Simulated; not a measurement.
## ZrO2 with Te replacing O: gradients before and after relaxing the atoms

Start: a supercell of ZrO2 (space group Pca2_1) built from a computed structure from the Materials Project (it need not be an observed phase), with all atoms left at the host's positions.

```cif
data_structure
_symmetry_space_group_name_H-M 'P 1'
_symmetry_Int_Tables_number 1
_cell_length_a 8.9268
_cell_length_b 8.9268
_cell_length_c 8.9268
_cell_angle_alpha 107.422
_cell_angle_beta 110.712
_cell_angle_gamma 110.299
_cell_volume 547.07
loop_
_atom_site_label
_atom_site_type_symbol
_atom_site_fract_x
_atom_site_fract_y
_atom_site_fract_z
_atom_site_occupancy
Zr1 Zr 0.74130 0.38966 0.38191 1
Zr2 Zr 0.24130 0.88966 0.38191 1
Zr3 Zr 0.24130 0.38966 0.88191 1
Zr4 Zr 0.74130 0.88966 0.88191 1
Zr5 Zr 0.50776 0.63966 0.39837 1
Zr6 Zr 0.00776 0.13966 0.39837 1
Zr7 Zr 0.00776 0.63966 0.89837 1
Zr8 Zr 0.50776 0.13966 0.89837 1
Zr9 Zr 0.25776 0.60939 0.61809 1
Zr10 Zr 0.75776 0.10939 0.61809 1
Zr11 Zr 0.75776 0.60939 0.11809 1
Zr12 Zr 0.25776 0.10939 0.11809 1
Zr13 Zr 0.49130 0.35939 0.60163 1
Zr14 Zr 0.99130 0.85939 0.60163 1
Zr15 Zr 0.99130 0.35939 0.10163 1
Zr16 Zr 0.49130 0.85939 0.10163 1
O17 O 0.48207 0.36536 0.34659 1
O18 O 0.98207 0.86536 0.34659 1
O19 O 0.98207 0.36536 0.84659 1
O20 O 0.48207 0.86536 0.84659 1
Te21 Te 0.76938 0.48557 0.64884 1
O22 O 0.26938 0.98557 0.64884 1
O23 O 0.26938 0.48557 0.14884 1
O24 O 0.76938 0.98557 0.14884 1
O25 O 0.33674 0.73557 0.46620 1
O26 O 0.83674 0.23557 0.46620 1
O27 O 0.83674 0.73557 0.96620 1
O28 O 0.33674 0.23557 0.96620 1
O29 O 0.51877 0.61536 0.63329 1
O30 O 0.01877 0.11536 0.63329 1
O31 O 0.01877 0.61536 0.13329 1
O32 O 0.51877 0.11536 0.13329 1
O33 O 0.51938 0.12054 0.53380 1
O34 O 0.01938 0.62054 0.53380 1
O35 O 0.01938 0.12054 0.03380 1
O36 O 0.51938 0.62054 0.03380 1
O37 O 0.26877 0.38548 0.65341 1
O38 O 0.76877 0.88548 0.65341 1
O39 O 0.76877 0.38548 0.15341 1
O40 O 0.26877 0.88548 0.15341 1
O41 O 0.08674 0.37054 0.35116 1
O42 O 0.58674 0.87054 0.35116 1
O43 O 0.58674 0.37054 0.85116 1
O44 O 0.08674 0.87054 0.85116 1
O45 O 0.23207 0.13548 0.36671 1
O46 O 0.73207 0.63548 0.36671 1
O47 O 0.73207 0.13548 0.86671 1
O48 O 0.23207 0.63548 0.86671 1
```

Atom numbers follow the list; atoms alike are taken as one site, whose name carries the number of the first.

Level of theory: DFT, PBE, plane waves and PAW, scalar-relativistic, 420 eV cutoff, Γ-centred 3×3×3 k-points, Fermi–Dirac smearing 0.01 eV.

The largest force at the start is 25 eV/Å. Relaxing the ions at fixed cell moves them by 0.614 Å at most (atom 7, Zr) and 0.202 Å rms.

```csv
site,atom,moved (Å),first shell before,first shell after,V_zz before (10²¹ V/m²),η before
Zr1,1,0.343,"6 O at 2.04–2.27 Å, 1 Te at 2.16 Å","6 O at 2.02–2.34 Å, 1 Te at 2.64 Å",-7.60,0.77
Zr2,2,0.169,7 O at 2.04–2.27 Å,7 O at 2.02–2.26 Å,-4.14,0.93
Zr3,3,0.058,7 O at 2.04–2.27 Å,7 O at 1.99–2.29 Å,-4.22,0.87
Zr5,5,0.052,7 O at 2.04–2.27 Å,7 O at 2.05–2.26 Å,-3.93,0.97
Zr6,6,0.144,7 O at 2.04–2.27 Å,7 O at 2.04–2.23 Å,-4.11,0.78
Zr7,7,0.614,"1 Te at 2.04 Å, 6 O at 2.13–2.27 Å","5 O at 2.02–2.36 Å, 1 Te at 2.56 Å; also 1 O at 2.47 Å",-9.75,0.63
Zr9,9,0.052,7 O at 2.04–2.27 Å,7 O at 2.01–2.25 Å,-3.90,0.85
Zr11,11,0.044,7 O at 2.04–2.27 Å,7 O at 2.02–2.30 Å,-4.24,0.85
Zr12,12,0.049,7 O at 2.04–2.27 Å,7 O at 2.03–2.29 Å,-3.88,0.85
Zr13,13,0.334,"6 O at 2.04–2.27 Å, 1 Te at 2.16 Å","6 O at 2.03–2.34 Å, 1 Te at 2.70 Å",-3.80,0.53
Zr15,15,0.109,7 O at 2.04–2.27 Å,7 O at 2.01–2.24 Å,-4.05,0.85
Te,21,0.513,3 Zr at 2.04–2.16 Å,6 Zr at 2.56–3.27 Å; also 1 Zr at 3.74 Å,33.9,0.92
O32,32,0.092,4 Zr at 2.13–2.27 Å,4 Zr at 2.08–2.29 Å,2.07,0.19
O45,45,0.195,4 Zr at 2.13–2.27 Å,4 Zr at 2.07–2.29 Å,1.76,0.16
O46,46,0.239,4 Zr at 2.13–2.27 Å,4 Zr at 2.14–2.28 Å,1.98,0.10
O48,48,0.082,4 Zr at 2.13–2.27 Å,4 Zr at 2.02–2.29 Å,1.97,0.14
```

Problem. How do the gradients change?

Solution. 

```
site  atom  V_zz after  η after  change of V_zz
 Zr1     1       12.71     0.61               –
 Zr2     2        5.89     0.46               –
 Zr3     3        7.43     0.94               –
 Zr5     5        5.93     0.60               –
 Zr6     6        7.02     0.32               –
 Zr7     7       13.86     0.91               –
 Zr9     9       -9.68     0.52           -5.78
Zr11    11       -1.98     0.66           +2.26
Zr12    12      -10.56     0.82               –
Zr13    13        8.68     0.59               –
Zr15    15        7.13     0.62               –
  Te    21       12.51     0.41          -21.41
 O32    32        0.70     0.29           -1.37
 O45    45        2.28     0.88           +0.52
 O46    46        2.10     0.90           +0.12
 O48    48        2.98     0.62           +1.01
```

The largest change of V_zz along a kept axis is on Te, from 33.9 to 12.51. In per cent, |V_zz| changes by -53 to +149 on Zr, -66 to +51 on O, -63 on Te (all sites that start above 0.5, bar those whose gradient vanishes or changes sign or whose main axis turns by over 40°). Where |V_zz| stays above 0.1 and the axes keep their order, η moves most on O46, from 0.10 to 0.90. On Te, Zr11, O32, O48, O17, O19, O38 (not all in the table) V_xx and V_yy change places (or their axes turn by over 50°), so the two values of η hide a larger change. On Zr7, Zr1, Zr3, Zr2, Zr6, Zr15, Zr5, Zr12 and 10 more sites (not all in the table) the largest principal value lies along another axis in the second run, so the two V_zz can't be compared directly. The table leaves out 32 of the 48 sites, with |V_zz| up to 7.72; their tensors move by 5.07 at most along any direction. The statements above cover all sites. The host's own positions weren't relaxed first, so part of the change far from the defect can be the host's relaxation.

The defect repeats with the cell of 48 atoms, so it feels its images: sites between two images don't show the values beside a lone defect, and zeros or small values of η there can come from the images' arrangement. O and Zr carry a gradient in the pure host already, so the values there aren't the defect's effect alone. Without spin–orbit coupling the gradients at and beside Te can be off by some per cent, at some sites by more.
Before: The cell keeps the host's lattice, where the PBE pressure is 18 GPa. The neighbours have not yet relaxed around the defect (largest force 25 eV/Å), so the values at and beside it are those of a strained start, not of the defect in a real crystal.
After: The cell keeps the host's lattice, where the PBE pressure is 10 GPa.

Timing: of two timed runs behind this (inputs of 48 atoms), the shorter needed 69 s of wall time and the longer 4.8 min, on 4 threads of Intel Xeon Platinum 8488C (Sapphire Rapids). Launch command: `dft run input.yaml --threads 4 --pin off --max-ram 8192MiB --backend cpu --events-out ev --progress --plain --runs-dir out`. The machines were shared, and the program was a development build.
